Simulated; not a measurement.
# SnP

The computed numbers are results of PBE, scalar-relativistic (no spin polarisation) in a plane-wave PAW code at 420 eV, Γ-centred 12×12×12 mesh, 0.05 eV Gaussian smearing. The datasets are the program's generated set soft_2.

```
Sn P
1.0
    -1.93269    1.93269    3.04510
     1.93269   -1.93269    3.04510
     1.93269    1.93269   -3.04510
Sn P
1 1
Direct
  0.99763 0.99763 0.00000
  0.43037 0.43037 0.00000
```

The chain of runs began from a cell as deposited in COD, expanded in volume.

The run above is the reference. The same cell was run again with other input settings; several of them aren't fit for production, so the rows show the settings' effect and aren't properties of the material.

| keys changed | outcome | ΔE (meV/atom) | P (GPa) | gap on the mesh (eV) | cell moment (μB) | largest force component (eV/Å) | SCF iterations | rough core-seconds | new warnings |
| --- | --- | --- | --- | --- | --- | --- | --- | --- | --- |
| none (reference) | converged | 0.0 | 0.0 | metal | – | 0.001 | – | – | – |
| scf.occupations.width: 0.05 → null; scf.occupations.method: "gaussian" → "tetrahedron_uncorrected"; scf.algorithm: "density_mixing" | converged | 28.2 | 0.3 | metal | – | 0.023 | 6 | 8 | band table not solved further |
| crystal.symmetry: {"detect": false} | converged | 0.0 | 0.0 | metal | – | 0.001 | 6 | 40 | – |
| scf.occupations.method: "gaussian" → "methfessel_paxton"; scf.occupations.width: 0.05 → 0.1 | converged | 0.0 | 0.0 | metal | – | 0.001 | 6 | 7 | – |

These changes also left energy (to 0.1 meV/atom), pressure, gap, moment and forces as in the reference: basis.xc_grid: 2 | scf.occupations.method: "gaussian" → "cold"; accuracy: "low".

ΔE is the energy with the smearing extrapolated to zero. It is left out where the change alters the Hamiltonian or the spin treatment. The varied runs start from atomic densities (corrected by the program's trained start where that serves), with the default search for lower states unless a row changes it.

(1) What happens with these changes: scf.occupations.method: "gaussian" → "cold"; scf.occupations.width: 0.05 → 0.001; kpoints.mp_grid.grid: [12, 12, 12] → [6, 6, 6]; scf.eigensolver.kind: "davidson"; basis.precision: "f64"?

(2) What happens with these changes: scf.algorithm: "density_mixing"; kpoints.mp_grid.grid: [12, 12, 12] → [4, 4, 4]?

Answers:

(1) outcome converged, ΔE (meV/atom) 18.9, P (GPa) 0.1, gap on the mesh (eV) metal, largest force component (eV/Å) 0.019, SCF iterations 5, rough core-seconds 1.9.

(2) outcome converged, ΔE (meV/atom) 10.1, P (GPa) 0.1, gap on the mesh (eV) metal, largest force component (eV/Å) 0.063, SCF iterations 6, rough core-seconds 0.9.

2 further runs (cut off, refused for memory, with changed atoms or starts, or in doubt) are left out.

Of the reference: The cell is a metal with an odd number of electrons, and spin polarisation wasn't tried.

Hardware used for the timed runs behind this: 2 threads of Arm Neoverse V2. The hosts were shared, and the program was a development build.
